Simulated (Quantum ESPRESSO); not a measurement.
# TiPd under changes of volume

One of the cells (15.313 Å³/atom); the others are scaled copies at fixed shape and fractional positions:

```
Pd Ti
1.0
     2.81471    0.00000    0.00000
     0.00000    2.81471    0.00000
     0.00000    0.00000    3.86576
Pd Ti
1 1
Direct
  0.50000 0.50000 0.50000
  0.00000 0.00000 0.00000
```

The cell comes from a database or a generator and needn't be the stable form of this composition.

```yaml
Program: Quantum ESPRESSO 7.5
Functional: PBEsol
Potentials_or_basis: GBRV 1.5 PBEsol
Cutoff: 612 eV
Density_cutoff: 4898 eV
k_mesh: 9 × 9 × 7
Occupations: fermi-dirac, width 0.05 eV
Spin: no spin polarisation
```

```tsv
volume (Å³/atom)	energy over the lowest point (meV/atom)	pressure (GPa)
14.395	?	?
14.701	2.51	3.1
15.007	0.00	-0.7
15.313	4.28	-4.0
15.620	14.64	-7.0
15.926	30.40	-9.7
16.232	51.00	-12.1
```

Q: What does the run at 14.395 Å³/atom give?

A: Energy over the lowest point 12.65 meV/atom; pressure 7.3 GPa.

Worked out: A Birch-Murnaghan fit of order 3 (a polynomial in V^(-2/3)) to the other rows has its minimum at 14.96 Å³/atom with B0 = V·E''(V) = 176 GPa and B' = 4.5 at fixed shape and positions, which overstates the stiffness. It gives 12.59 meV/atom at 14.395 Å³/atom, against the run's 12.65, and -dE/dV = 7.4 GPa, against 7.3.

Energies are extrapolated to zero smearing.

Run times: 7 timed runs behind this (PBEsol single point; inputs of 2 atoms) took 37 to 47 s of wall time each (median 43 s), on 2 MPI ranks of Intel Xeon at 2.5 GHz (Skylake/Cascade Lake). Launch command: `OMP_NUM_THREADS=1 mpirun -n 2 pw.x -nk 2 -in pw.in > pw.out`. The hosts were shared with other jobs, which can slow a run.
